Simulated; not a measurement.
## Zn: the effect of functional

Zn:

```
Zn
1.0
    -1.56904    1.56904    1.56904
     1.56904   -1.56904    1.56904
     1.56904    1.56904   -1.56904
Zn
1
Cartesian
  0.0000 0.0000 0.0000
```

This isn't the form of Zn at room conditions, which is hcp.

Alike in all runs:

* Program: an electronic-structure code
* Task: band structure
* Potentials or basis: all-electron LAPW, scalar-relativistic
* Cutoff: 253 eV (chosen from the basis error)
* Basis error allowed: 0.001 eV/atom
* k mesh: 12 × 12 × 12
* Occupations: fermi-dirac, width 0.05 eV
* Spin: no spin polarisation

Task: One run gave: pressure -8.3 GPa. Which functional did it use?
A. PBEsol
B. LDA
C. r2SCAN

Result: B.

```csv
functional,pressure (GPa)
PBEsol,-5.2
LDA,-8.3
r2SCAN,-5.1
```

Cost: 3 timed runs behind this took 2 to 2.6 s of wall time each, on one thread of AMD EPYC 9R45 (Zen 5). The hosts were shared with other jobs. The program was a development build.
